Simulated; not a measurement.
## KNbO3 under changes of volume

One of the cells (12.976 Å³/atom); the others are scaled copies at fixed shape and fractional positions:

```
Nb K O
1.0
     3.99600    0.00000    0.00000
     0.00000    3.99600    0.00000
     0.00000    0.00000    4.06300
Nb K O
1 1 3
Cartesian
  1.9980 1.9980 2.0315
  0.0000 0.0000 0.0731
  0.0000 1.9980 2.1940
  1.9980 0.0000 2.1940
  1.9980 1.9980 0.1788
```

Measurements of this composition are mostly on another form, of space group No. 38.

| Item | Value |
| --- | --- |
| Program | unnamed code |
| Functional | RPBE |
| Potentials or basis | SSSP efficiency PAW |
| Cutoff | 816 eV |
| Density cutoff | 8163 eV |
| k mesh | 7 × 7 × 7 |
| Occupations | fermi-dirac, width 0.15 eV |
| Spin | no spin polarisation |
| Hubbard terms | Nb d U = 6 eV |

```tsv
volume (Å³/atom)	energy over the lowest point (meV/atom)	pressure (GPa)	gap on the mesh (eV)	largest force (eV/Å)
12.197	?	?	?	?
12.457	42.98	14.5	2.00	0.724
12.716	22.97	10.2	1.96	0.437
12.976	9.58	6.4	1.92	0.237
13.235	2.11	2.9	1.88	0.149
13.495	0.00	-0.2	1.84	0.403
13.754	2.67	-3.0	1.80	0.640
```

Question: What does the run at 12.197 Å³/atom give?

Answer: Energy over the lowest point 70.34 meV/atom; pressure 19.3 GPa; gap on the mesh 2.04 eV; largest force 1.058 eV/Å.

Worked out: A Birch-Murnaghan fit of order 3 (a polynomial in V^(-2/3)) to the other rows has its minimum at 13.47 Å³/atom with B0 = V·E''(V) = 155 GPa and B' = 4.6 at fixed shape and positions, which overstates the stiffness. It gives 70.46 meV/atom at 12.197 Å³/atom, against the run's 70.34, and -dE/dV = 19.4 GPa, against 19.3. A straight line through the other rows of the gap, of slope -2.02 eV per unit of ln V, extrapolates to 2.04 eV, against the run's 2.04.

Energies are extrapolated to zero smearing.

Caveats: odd divisions of the mesh miss points on the zone boundary, where band edges often lie, so the gap on the mesh can be too wide; forces of over 1 eV/Å show positions far from the minimum, so gaps and moduli don't describe the material at rest (some runs).

A mesh can miss the band edges. Spin-orbit coupling on Nb is left out.

Timing: 7 timed runs behind this (RPBE+U single point; inputs of 5 atoms) took 11 to 15 s of wall time each (median 13 s), on 2 threads of Arm Neoverse V1. Launch command: `dft run input.yaml --threads 2 --pin off --max-ram 5120MiB --backend cpu --events-out ev --progress --plain --runs-dir out`. The hosts were shared, so the times are rough. The program was a development build.
